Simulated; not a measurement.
TaN: the effect of functional

The system is TaN.

```xyz
2
Lattice="2.8983 0.0000 0.0000 -1.4491 2.5100 0.0000 0.0000 0.0000 2.8440" Properties=species:S:1:pos:R:3 pbc="T T T"
Ta    0.0000    0.0000    1.4220
N     1.4491    0.8367    0.0000
```

The cell isn't the ideal one: volume scaled by 0.96.

Alike in all runs:

- Program: an electronic-structure code
- Task: single point
- Potentials or basis: all-electron LAPW, scalar-relativistic
- Cutoff: 361 eV (chosen from the basis error)
- Basis error allowed: 0.001 eV/atom
- k mesh: 10 × 10 × 9
- Occupations: fermi-dirac, width 0.05 eV
- Spin: no spin polarisation

```tsv
functional	pressure (GPa)
LDA	3.2
PBEsol	?
r2SCAN	15.7
```

Q: What does the run with functional PBEsol give?

A: Pressure 10.4 GPa.

Cost: 3 timed runs behind this (inputs of 2 atoms) needed 19 to 36 s of wall time each, on one thread of AMD EPYC 7R13 (Zen 3). The hosts were shared, so the times are rough. The program was a development build.
